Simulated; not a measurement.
**An input for Ni**

The cell (1 atom) is Ni as a measured crystal structure (space group Fm-3m). Source: COD entry 9012980; it may be a high-temperature, high-pressure or metastable form.

Level of theory: DFT, PBE, PAW, plane waves, scalar-relativistic (development build ahead of 0.2.0).

```yaml
crystal:
  lattice:
    - [0.0, 1.7671, 1.7671]
    - [1.7671, 0.0, 1.7671]
    - [1.7671, 1.7671, 0.0]
  atoms:
    - { symbol: Ni, position: [0.0, 0.0, 0.0], spin: 2.0 }
magnetization:
  spin_polarized: true
hamiltonian:
  xc: pbe
  pseudopotentials: { kind: paw }
basis:
  ecutwfc: 420
kpoints:
  mp_grid: { grid: [13, 13, 13] }
scf:
  occupations: { method: fermi_dirac, width: 0.05 }
  lower_state_search: "off"
  mixing: { algorithm: pulay2 }
output:
  forces: true
  stress: true
```

A small moment in a metal is sensitive to the mesh and the smearing. With one magnetic atom in the cell its copies can only be parallel; orders in a larger cell may lie lower. Only one magnetic start was run, with no search, so the state need not be the lowest.

The run was started with:
```sh
dft run input.yaml --threads 2 --pin off --max-ram 5120MiB --backend cpu --events-out ev --progress --plain --runs-dir out
```

Machine: 2 threads of Intel(R) Xeon(R) 6975P-C (Granite Rapids), with other jobs on the host.

Problem. Does the program run this input?

Solution. No, it refuses it: YAML parse error: error: line 20 column 24: unknown variant `pulay2`, expected one of auto, anderson, broyden, msr1 [...]

Problem. What has to change?

Solution. The fault: unknown mixer pulay2. Name one of the mixers that the message lists, or leave the key out. Without it the same cell converges in 9 iterations, spin-polarised, site moments Ni1 0.67 μB, total 0.63 μB per cell, no gap on the k-mesh.
